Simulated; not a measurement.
# SrN2: squeezing one contact

One table from this session's results is given with a row withheld; the runs are named, their logs left out.

Computed with an electronic-structure code (DFT PBE, with the methods named in each step, unless a step's input says otherwise).

2 further runs of the same task are left out: 2 that didn't finish.

### The structure to begin with

Symmetry: I4/mmm, No. 139, tetragonal system. Conventional cell: a = 3.811 Å, b = 3.811 Å, c = 6.290 Å, α = 90.00°, β = 90.00°, γ = 90.00°. Sr (site symmetry 4/mmm) has 10 N at 2.52 to 2.77 Å as nearest neighbours. Around N (site symmetry 4mm) lie 1 N at 1.25 Å.

Coordinates:

```
CELL_PARAMETERS angstrom
-1.90552 1.90552 3.14503
1.90552 -1.90552 3.14503
1.90552 1.90552 -3.14503
ATOMIC_POSITIONS crystal
Sr 0.00000 0.00000 0.00000
N 0.59929 0.59929 0.00000
N 0.40071 0.40071 0.00000
```

Atoms are numbered in the order of the input: Sr1, N2, N3.

The first run:

input.yaml

```yaml
crystal:
  lattice:
    - [-1.9055202593, 1.9055202593, 3.1450337593]
    - [1.9055202593, -1.9055202593, 3.1450337593]
    - [1.9055202593, 1.9055202593, -3.1450337593]
  atoms:
    - { symbol: Sr, position: [0.0, 0.0, 0.0] }
    - { symbol: "N", position: [0.59929214, 0.59929214, 0.0] }
    - { symbol: "N", position: [0.40070786, 0.40070786, 0.0] }
kpoints:
  mp_grid: { grid: [10, 10, 10] }
scf:
  occupations: { method: fermi_dirac, width: 0.05 }
hamiltonian:
  xc: pbe
  pseudopotentials: { kind: all_electron, lapw: { basis_error: 0.001 } }
output:
  forces: true
  stress: true
  eigenvalues: true
  populations: true
```

Command:

```console
$ dft run input.yaml --threads 1 --pin off --max-ram 3072MiB --backend cpu --events-out ev --progress --plain --runs-dir out
```

Steps of the session up to this table: The bond as given, LAPW; Shortest bond scaled by 1, crystal datasets; Shortest bond scaled by 1.12, LAPW; Shortest bond scaled by 0.9, LAPW; Shortest bond scaled by 0.8, crystal datasets; Shortest bond scaled by 0.7, crystal datasets.

One of the session's tables, all rows but one given; the rest of the session is left out.

```
                         method  length (Å)  force along the bond (eV/Å)  pressure (GPa)  largest force (eV/Å)
                           LAPW       1.124                       11.392           15.18                11.392
                           LAPW       1.249                        0.066            1.11                 0.066
                           LAPW       1.399                       -5.636           -5.88                 5.636
                            PAW       0.874                       88.289           94.10                88.289
                            PAW       0.999                       34.806           41.57                34.806
                            PAW       1.124                       11.340           15.09                11.340
                            PAW       1.249                        0.081            1.13                 0.081
                            PAW       1.399                       -5.648           -5.91                 5.648
PAW (partial_waves polarizable)       0.874                            ?               ?                     ?
               crystal datasets       0.874                       86.379           92.18                86.379
               crystal datasets       0.999                       35.051           41.88                35.051
               crystal datasets       1.249                        0.066            1.11                 0.066
```

Q: Estimate the row for PAW (partial_waves polarizable), 0.874 from the others.

**Answer.** force along the bond (eV/Å): 87.947; pressure (GPa): 93.74; largest force (eV/Å): 87.947. In the column «force along the bond (eV/Å)» it lies between crystal datasets, 0.874 (86.379) and PAW, 0.874 (88.289).

Caveats from the session: Rows by PAW come from runs of the same series that aren't printed here. Warnings in the runs' records: gradients without spin orbit, crystal datasets made.

Timing: 12 timed runs behind this (inputs of 3 atoms) took 5 s to 2.8 min of wall time each (median 22 s), on one thread of Arm Neoverse V1. The hosts were shared, and the program was a development build.
